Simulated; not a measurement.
Crystal: Al2O3.

```
Al O
1.0
     1.50084    0.86651    5.76671
    -1.50084    0.86651    5.76671
     0.00000   -1.73302    5.76671
Al O
2 3
Direct
  0.30674 0.30674 0.30674
  0.80706 0.80706 0.80706
  0.19349 0.19349 0.19349
  0.41788 0.41788 0.41788
  0.97183 0.97183 0.97183
```

Measurements of this composition are mostly on another form, of space group No. 167.

```yaml
Program: an electronic-structure code
Task: relaxation of cell and atoms
Functional: BLYP
Potentials_or_basis: built-in PAW
Cutoff: "420 eV (not typed: the program's choice for these potentials)"
k_mesh: 10 × 10 × 10
Occupations: fermi-dirac, width 0.05 eV
Spin: no spin polarisation
```

At the start: volume 9.00 Å³/atom.

Question: How do energy, volume and symmetry change on relaxing?

Answer: It ends after 8 steps and the volume is 9.46 Å³/atom (+5.1 %); space group R3m (No. 160, to 0.05 Å).

The path:
| step | energy change (eV) | largest force (eV/Å) | volume (Å³) |
| --- | --- | --- | --- |
| 1 | 0.0000 | 0.0542 | 45.00 |
| 2 | -0.0463 | 0.0438 | 46.00 |
| 3 | -0.0599 | 0.0410 | 47.10 |
| 4 | -0.0596 | 0.0109 | 47.16 |
| 5 | -0.0597 | 0.0051 | 47.16 |
| 6 | -0.0771 | 0.0049 | 47.16 |
| 7 | -0.0766 | 0.0035 | 47.30 |
| 8 | -0.0773 | 0.0035 | 47.30 |

Final structure:
```xyz
5
Lattice="1.5232 0.8794 5.8848 -1.5232 0.8794 5.8848 0.0000 -1.7589 5.8848" Properties=species:S:1:pos:R:3 pbc="T T T"
Al    0.0000    0.0000    5.4182
Al    0.0000    0.0000   14.2468
O     0.0000    0.0000    3.4126
O     0.0000    0.0000    7.3778
O     0.0000    0.0000   17.1581
```

Caveat: the plane-wave basis is chosen anew once the cell has moved, so the energies of steps on either side of that aren't comparable; the pressure holds a Pulay correction of +1.0 GPa for the finite cutoff; the PAW data sets come from PBE, with cores solved anew for the run's functional, which leaves a small shift of forces and pressure.

Cost: the BLYP cell relaxation behind this (5 atoms in its input) took 45 s of wall time on 2 threads of Arm Neoverse V1, with a peak memory of 0.41 GiB. Command: `dft run input.yaml --threads 2 --pin off --max-ram 5632MiB --backend cpu --events-out ev --progress --plain --runs-dir out`. The host was shared, so the time is rough. The program was a development build.
